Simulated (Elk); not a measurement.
# Rh in Elk: single point with PBE

Aim: the single point of Rh with PBE.

Program: Elk 11.2.3 (patched build). These are calculated values, not measurements. Logs are shortened: lines on timing, memory, paths and dates and some standing lists are left out, and cuts for length are marked.

### 1 The cell of the first run

The cell holds a slab with vacuum, 6 atoms: a = 2.689 Å, b = 2.689 Å, c = 25.979 Å, α = 90.00°, β = 90.00°, γ = 120.00°.

### 2 Single point, PBE (the (1 1 1) slab of Rh, cut from the database cell, not relaxed)

elk.in reads:

```
tasks
  0
  33
  43
  53

xctype
  20

rgkmax
  8.0

gmaxvr
  14.0

lmaxapw
  9

lmaxo
  8

nrmtscf
  1.5

nempty
  8

epspot
  1e-06

epsengy
  1e-05

maxscl
  120

stype
  3

swidth
  0.001837466

tforce
  .true.

plot3d
  0 0 0
  1 0 0
  0 1 0
  0 0 1
  10 10 93

tshift
  .false.

sppath
  './'

avec
  5.08184733606 0.00000000000 0.00000000000
  -2.54092366803 4.40100889118 0.00000000000
  0.00000000000 0.00000000000 49.09244674283

atoms
  1
  'Rh.in'
  6
  0.6666666667 0.3333333333 0.2886991151   0.000 0.000 0.000
  0.3333333333 0.6666666667 0.3732194691   0.000 0.000 0.000
  0.0000000000 0.0000000000 0.4577398230   0.000 0.000 0.000
  0.6666666667 0.3333333333 0.5422601770   0.000 0.000 0.000
  0.3333333333 0.6666666667 0.6267805309   0.000 0.000 0.000
  0.0000000000 0.0000000000 0.7113008849   0.000 0.000 0.000

ngridk
  8 8 1
```

Rh.in reads:

```
 'Rh'                                       : spsymb
 'rhodium'                                  : spname
  -45.0000                                  : spzn
   187585.2511                              : spmass
  0.298142E-06    2.3800    45.1320    600    : rminsp, rmt, rmaxsp, nrmt
  15                                        : nstsp
   1   0   1   2.00000  T                   : nsp, lsp, ksp, occsp, spcore
   2   0   1   2.00000  T
   2   1   1   2.00000  T
   2   1   2   4.00000  T
   3   0   1   2.00000  T
   3   1   1   2.00000  T
   3   1   2   4.00000  T
   3   2   2   4.00000  T
   3   2   3   6.00000  T
   4   0   1   2.00000  F
   4   1   1   2.00000  F
   4   1   2   4.00000  F
   4   2   2   4.00000  F
   4   2   3   4.00000  F
   5   0   1   1.00000  F
   1                                        : apword
    0.1500   0  F                           : apwe0, apwdm, apwve
   0                                        : nlx
   6                                        : nlorb
   0   2                                    : lorbl, lorbord
    0.1500   0  F                           : lorbe0, lorbdm, lorbve
    0.1500   1  F
   1   2                                    : lorbl, lorbord
    0.1500   0  F                           : lorbe0, lorbdm, lorbve
    0.1500   1  F
   2   2                                    : lorbl, lorbord
    0.1500   0  F                           : lorbe0, lorbdm, lorbve
    0.1500   1  F
   0   2                                    : lorbl, lorbord
    0.1500   0  F                           : lorbe0, lorbdm, lorbve
   -3.0301   0  T
   1   2                                    : lorbl, lorbord
    0.1500   0  F                           : lorbe0, lorbdm, lorbve
   -1.8089   0  T
   2   2                                    : lorbl, lorbord
    0.1500   0  F                           : lorbe0, lorbdm, lorbve
   -0.2190   0  T
```

Potentials or basis: APW+lo.

Launch:

```sh
$ OMP_NUM_THREADS=8 elk
```

INFO.OUT:

```text
┌─────────────────────────┐
│ Elk code version 11.2.3 │
└─────────────────────────┘

All units are atomic (Hartree, Bohr, etc.)

┌─────────────────────────────────────────────────┐
│ Ground-state run starting from atomic densities │
└─────────────────────────────────────────────────┘

Lattice vectors :
   5.081847336       0.000000000       0.000000000
  -2.540923668       4.401008891       0.000000000
   0.000000000       0.000000000       49.09244674

Reciprocal lattice vectors :
   1.236397887      0.7138346528      -0.000000000
   0.000000000       1.427669306       0.000000000
   0.000000000      -0.000000000      0.1279868029

Unit cell volume      :    1097.965105
Brillouin zone volume :   0.2259181210

Muffin-tin inner radius fraction :   0.1000000000E-01

Nuclei treated as point charges

Species : 1 (Rh)
 parameters loaded from : Rh.in
 name : rhodium
 nuclear charge    :   -45.00000000
 electronic charge :    45.00000000
 atomic mass :    187585.2511
 muffin-tin radius :    2.380000000
 number of radial points in muffin-tin :    897
 inner part over the whole radius :   0.9850174493E-02
 number on inner part of muffin-tin    :    643
 approximate nuclear radius :   0.8524867730E-04
 number of mesh points to nuclear radius :    334
 atomic positions (lattice), magnetic fields (Cartesian) :
  1 :  -0.33333333  0.33333333  0.28869912    0.00000000  0.00000000  0.00000000
  2 :   0.33333333 -0.33333333  0.37321947    0.00000000  0.00000000  0.00000000
  3 :   0.00000000  0.00000000  0.45773982    0.00000000  0.00000000  0.00000000
  4 :  -0.33333333  0.33333333 -0.45773982    0.00000000  0.00000000  0.00000000
  5 :   0.33333333 -0.33333333 -0.37321947    0.00000000  0.00000000  0.00000000
  6 :   0.00000000  0.00000000 -0.28869912    0.00000000  0.00000000  0.00000000

Total number of atoms per unit cell :    6
Total muffin-tin volume :    338.8213206
 ratio of muffin-tin to unit cell volume :   0.3085902448

Spin treatment :
 spin-unpolarised

Number of Bravais lattice symmetries :   24
Number of crystal symmetries         :   12
Crystal has no inversion symmetry
Complex Hermitian eigensolver will be used

k-point grid :      8     8     1
k-point offset :    0.000000000       0.000000000       0.000000000
k-point set is reduced with full crystal symmetry group
Total number of k-points :       10

Muffin-tin radius times maximum |G+k| :    8.000000000
 using average radius
Maximum |G+k| for APW functions       :    3.361344538
Maximum (1/2)|G+k|²                   :    5.649318551
Maximum |G| for potential and density :    14.00000000
Constant for pseudocharge density :    8
 order of it for each species :   15
 order of it for pair densities of each species (exact exchange by exxq0 0: 17) :   13
Radial integration step length :    1

G-vector grid sizes :     24    24   224
Number of G-vectors :    50979

Maximum angular momentum used for
 APW functions            :    9
 outer part of muffin-tin :    8
 inner part of muffin-tin :    2

Total nuclear charge    :   -270.0000000
Total core charge       :    168.0000000
Total valence charge    :    102.0000000
Total excess charge     :    0.000000000
Total electronic charge :    270.0000000

Effective Wigner radius, rₛ :   0.9901752229

Number of empty states         :     48
Total number of valence states :    100
Total number of core states    :    168

Third-order local-orbitals added for an l without core states : T
Total number of local-orbitals :    108

Exchange-correlation functional :     20     0     0
 Perdew-Burke-Ernzerhof, Phys. Rev. Lett. 77, 3865 (1996)
 gradient requirement :    1
 generalised gradient approximation (GGA)
[... 18 lines left out ...]

Energies :
 Fermi                       :     0.19949852094022E-01
 sum of occupied eigenvalues :     -17220.557092083
 electron kinetic            :      29893.010911089
 core electron kinetic       :      29023.741832952
 Coulomb                     :     -57779.953239135
 Coulomb potential           :     -45927.701689081
 nuclear-nuclear             :      17063.126021299
 electron-nuclear            :     -103821.58886094
 Madelung                    :     -34816.102394594
 xc potential                :     -1185.8663140901
 exchange                    :     -817.41222520338
 correlation                 :     -14.423732296618
 electron entropic           :    -0.27648221959567E-02
 total energy                :     -28718.781050368

Density of states at Fermi energy :    248.6231814
 (states/Hartree/unit cell)

Estimated indirect band gap :   0.1849263435E-02
 from k-point 7 to k-point 4
Estimated direct band gap   :   0.3558044739E-02
 at k-point 10

Charges :
 core                        :    168.0000000
 valence                     :    102.0000000
 interstitial                :    10.57845979
 muffin-tins (core leakage)
  species : 1 (Rh)
   atom 1                    :    42.87910789     ( -0.1031857902E-05)
   atom 2                    :    43.27125509     ( -0.1030765649E-05)
   atom 3                    :    43.56040712     ( -0.1030759275E-05)
   atom 4                    :    43.56040712     ( -0.1030759275E-05)
   atom 5                    :    43.27125509     ( -0.1030765649E-05)
   atom 6                    :    42.87910789     ( -0.1031857902E-05)
 total in muffin-tins        :    259.4215402
 total calculated charge     :    269.9979383
 total charge                :    270.0000000
 error                       :   0.2061740781E-02

┌─────────────────┐
│ Loop number : 2 │
└─────────────────┘

Energies :
 Fermi                       :     0.24258438380693E-01
 sum of occupied eigenvalues :     -17219.600994662
 electron kinetic            :      29899.403156428
 core electron kinetic       :      29026.811606568
 Coulomb                     :     -57780.839816804
 Coulomb potential           :     -46024.951445614
 nuclear-nuclear             :      17063.126021299
 electron-nuclear            :     -103726.11481902
 Madelung                    :     -34768.364093997
 xc potential                :     -1094.0527054752
 exchange                    :     -817.41954124190
 correlation                 :     -14.421640761720
 electron entropic           :    -0.33040829685002E-02
 total energy                :     -28713.281146463

Density of states at Fermi energy :    316.5816475
 (states/Hartree/unit cell)

Estimated indirect band gap :   0.1937096669E-03
 from k-point 4 to k-point 8
Estimated direct band gap   :   0.2355621940E-02
 at k-point 8

Charges :
 core                        :    168.0000000
 valence                     :    102.0000000
 interstitial                :    10.58911686
 muffin-tins (core leakage)
  species : 1 (Rh)
   atom 1                    :    43.14065532     ( -0.1032060929E-05)
   atom 2                    :    43.27071083     ( -0.1030928480E-05)
   atom 3                    :    43.29407541     ( -0.1030860563E-05)
   atom 4                    :    43.29407541     ( -0.1030860563E-05)
   atom 5                    :    43.27071083     ( -0.1030928480E-05)
   atom 6                    :    43.14065532     ( -0.1032060929E-05)
 total in muffin-tins        :    259.4108831
 total calculated charge     :    269.9979550
 total charge                :    270.0000000
 error                       :   0.2045047954E-02

RMS change in Kohn-Sham potential (target) :   0.1241160615     (  0.1000000000E-05)
Absolute change in total energy (target)   :    5.499903905     (  0.1000000000E-04)

[... 31 loops left out; their totals and residuals stand in TOTENERGY.OUT and RMSDVS.OUT ...]

┌──────────────────┐
│ Loop number : 34 │
└──────────────────┘

Energies :
 Fermi                       :     0.12613829438917
 sum of occupied eigenvalues :     -17197.678993069
 electron kinetic            :      29926.286463619
 core electron kinetic       :      29023.197776831
 Coulomb                     :     -57804.098775264
 Coulomb potential           :     -46036.607320028
 nuclear-nuclear             :      17063.126021299
 electron-nuclear            :     -103761.72984019
 Madelung                    :     -34785.795115249
 xc potential                :     -1087.3581366602
 exchange                    :     -819.32053423875
 correlation                 :     -14.406761791227
 electron entropic           :    -0.35440935289724E-02
 total energy                :     -28711.543151768

Density of states at Fermi energy :    333.3948652
 (states/Hartree/unit cell)

Estimated indirect band gap :   0.1469639716E-02
 from k-point 8 to k-point 4
Estimated direct band gap   :   0.1777458968E-02
 at k-point 4

Charges :
 core                        :    168.0000000
 valence                     :    102.0000000
 interstitial                :    9.375976520
 muffin-tins (core leakage)
  species : 1 (Rh)
   atom 1                    :    43.37554722     ( -0.1035693280E-05)
   atom 2                    :    43.46138820     ( -0.1035555425E-05)
   atom 3                    :    43.47507632     ( -0.1035485788E-05)
   atom 4                    :    43.47507632     ( -0.1035485788E-05)
   atom 5                    :    43.46138820     ( -0.1035555425E-05)
   atom 6                    :    43.37554722     ( -0.1035693280E-05)
 total in muffin-tins        :    260.6240235
 total calculated charge     :    269.9979758
 total charge                :    270.0000000
 error                       :   0.2024214161E-02

RMS change in Kohn-Sham potential (target) :   0.1214356111E-06 (  0.1000000000E-05)
Absolute change in total energy (target)   :   0.9570576367E-06 (  0.1000000000E-04)

Convergence targets achieved

┌──────────────────┐
│ Loop number : 35 │
└──────────────────┘

Energies :
 Fermi                       :     0.12613830172394
 sum of occupied eigenvalues :     -17197.678990899
 electron kinetic            :      29926.286462820
 core electron kinetic       :      29023.197777543
 Coulomb                     :     -57804.098774667
 Coulomb potential           :     -46036.607277107
 nuclear-nuclear             :      17063.126021299
 electron-nuclear            :     -103761.72988191
 Madelung                    :     -34785.795136113
 xc potential                :     -1087.3581766114
 exchange                    :     -819.32053419115
 correlation                 :     -14.406761790362
 electron entropic           :    -0.35440934279954E-02
 total energy                :     -28711.543151922

Density of states at Fermi energy :    333.3948512
 (states/Hartree/unit cell)

Estimated indirect band gap :   0.1469638889E-02
 from k-point 8 to k-point 4
Estimated direct band gap   :   0.1777460744E-02
 at k-point 4

Charges :
 core                        :    168.0000000
 valence                     :    102.0000000
 interstitial                :    9.375976551
 muffin-tins (core leakage)
  species : 1 (Rh)
   atom 1                    :    43.37554705     ( -0.1035694154E-05)
   atom 2                    :    43.46138824     ( -0.1035555787E-05)
   atom 3                    :    43.47507644     ( -0.1035486076E-05)
   atom 4                    :    43.47507644     ( -0.1035486076E-05)
   atom 5                    :    43.46138824     ( -0.1035555787E-05)
   atom 6                    :    43.37554705     ( -0.1035694154E-05)
 total in muffin-tins        :    260.6240234
 total calculated charge     :    269.9979758
 total charge                :    270.0000000
 error                       :   0.2024214157E-02

┌──────────────────────────────┐
│ Self-consistent loop stopped │
└──────────────────────────────┘

Wrote STATE.OUT

Warning : forces can be off the total's slope at a low rgkmax or by a GGA

Forces :
 species :    1 (Rh)
  atom :    1
   Hellmann-Feynman          :     0.00000000   -0.00000000    0.24177441
   IBS                       :    -0.00000000    0.00000000   -0.24185256
   total force               :    -0.00000000    0.00000000   -0.00007815
   total magnitude           :     0.00007815
  atom :    2
   Hellmann-Feynman          :     0.00000000   -0.00000000   -0.14962129
   IBS                       :    -0.00000000    0.00000000    0.14704608
   total force               :     0.00000000   -0.00000000   -0.00257522
   total magnitude           :     0.00257522
  atom :    3
   Hellmann-Feynman          :     0.00000000   -0.00000000   -0.03065479
   IBS                       :    -0.00000000    0.00000000    0.02465575
   total force               :     0.00000000    0.00000000   -0.00599903
   total magnitude           :     0.00599903
  atom :    4
   Hellmann-Feynman          :    -0.00000000    0.00000000    0.03065479
   IBS                       :     0.00000000   -0.00000000   -0.02465575
   total force               :     0.00000000   -0.00000000    0.00599903
   total magnitude           :     0.00599903
  atom :    5
   Hellmann-Feynman          :     0.00000000    0.00000000    0.14962129
   IBS                       :    -0.00000000   -0.00000000   -0.14704608
   total force               :     0.00000000    0.00000000    0.00257522
   total magnitude           :     0.00257522
  atom :    6
   Hellmann-Feynman          :    -0.00000000    0.00000000   -0.24177441
   IBS                       :     0.00000000   -0.00000000    0.24185256
   total force               :     0.00000000   -0.00000000    0.00007815
   total magnitude           :     0.00007815
```

Wall time 82 s (8 threads of Arm Neoverse V2, shared host); peak memory 0.63 GiB.

Results:

```
Free energy                          : -781280.8904 eV
Largest force                        : 0.308 eV/Å
Band gap on the k mesh               : none (metal or under the smearing width)
Work function                        : 5.28 eV
Density of states at the Fermi level : 12.25 states/eV per cell
```

Forces in eV/Å, atoms in the order of the input:
```
Rh   0.000  0.000 -0.004
Rh   0.000  0.000 -0.132
Rh   0.000  0.000 -0.308
Rh   0.000  0.000  0.308
Rh   0.000  0.000  0.132
Rh   0.000  0.000  0.004
```

Levels at points of the mesh, in eV from the Fermi level:
| k point | band 46 | band 47 | band 48 | band 49 | band 50 | band 51 | band 52 | band 53 | band 54 | band 55 |
| --- | --- | --- | --- | --- | --- | --- | --- | --- | --- | --- |
| (0.00, 0.00, 0.00) | -2.34 | -1.03 | -1.03 | -1.02 | -0.99 | -0.99 | -0.73 | -0.73 | -0.24 | -0.24 |
| (0.50, 0.00, 0.00) | 0.06 | 0.44 | 0.56 | 0.58 | 0.64 | 0.72 | 0.86 | 1.06 | 1.07 | 1.50 |

Caveat: levels beside a vacuum are less certain in this program; with lmaxo under 10 this program's forces and energies of distorted or low-symmetry cells aren't converged; forces at this basis size can be off by some per cent.
